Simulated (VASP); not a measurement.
Set up this calculation in VASP 6.6.1, as the native input.

```
Task                   : relaxation of shape and atoms at fixed volume
Functional             : PBE
Potentials or basis    : VASP PAW PBE potentials, release 64 (Te, Pd)
Cutoff                 : 600 eV
k mesh                 : 12 × 12 × 7
Occupations            : methfessel-paxton, width 0.1 eV
Spin                   : no spin polarisation
Further INCAR settings : ALGO = Normal; EDIFF = 1e-07; IBRION = 2; EDIFFG = -0.01; NSW = 40; ISIF = 4
```

The structure of Te2Pd (Merenskyite) lies in POSCAR:

```
Te2Pd                                   
1.0
    4.0736229863      0.0000000000      0.0000000000
   -2.0368114932      3.5278609916      0.0000000000
    0.0000000000      0.0000000000      5.1641814430
  Te              Pd            
     2     1
Direct
     0.3333333332999970    0.6666666667000030    0.2629185858973155
     0.6666666667000030    0.3333333332999970    0.7370814141026846
     0.0000000000000000    0.0000000000000000    0.0000000000000000
```

The cell isn't the ideal one: a relaxed cell with its volume scaled by 0.98.

One way to write it, as run:

INCAR

```
ALGO = Normal ; EDIFF = 1E-7
EDIFFG = -0.01 ; ENCUT = 600
GGA = PE ; IBRION = 2
ISIF = 4 ; ISMEAR = 1
LASPH = T ; LCHARG = F
LREAL = F ; LWAVE = F
NELM = 80 ; NSW = 40
PREC = Accurate ; SIGMA = 0.1
```

KPOINTS

```
k-points
0
Gamma
  12 12 7
```

Potentials or basis: VASP PAW PBE potentials, release 64 (Te, Pd).

Launch:

```sh
$ cat potpaw_PBE.64/Te/POTCAR potpaw_PBE.64/Pd/POTCAR > POTCAR
$ mpirun -np 1 vasp_std > vasp.out
```

It gave:

```yaml
Energy_gained_by_relaxing: 0.8 meV/atom
Ionic_steps: 3
Pressure_after_relaxing: 1.1 GPa
Largest_force_after_relaxing: 0.008 eV/Å
Band_gap_on_the_k_mesh: none (metal or under the smearing width)
```

Run time: 2.1 min on 1 thread of Intel(R) Xeon(R) 6975P-C (Granite Rapids), with other jobs on the host, peak memory 0.34 GiB.
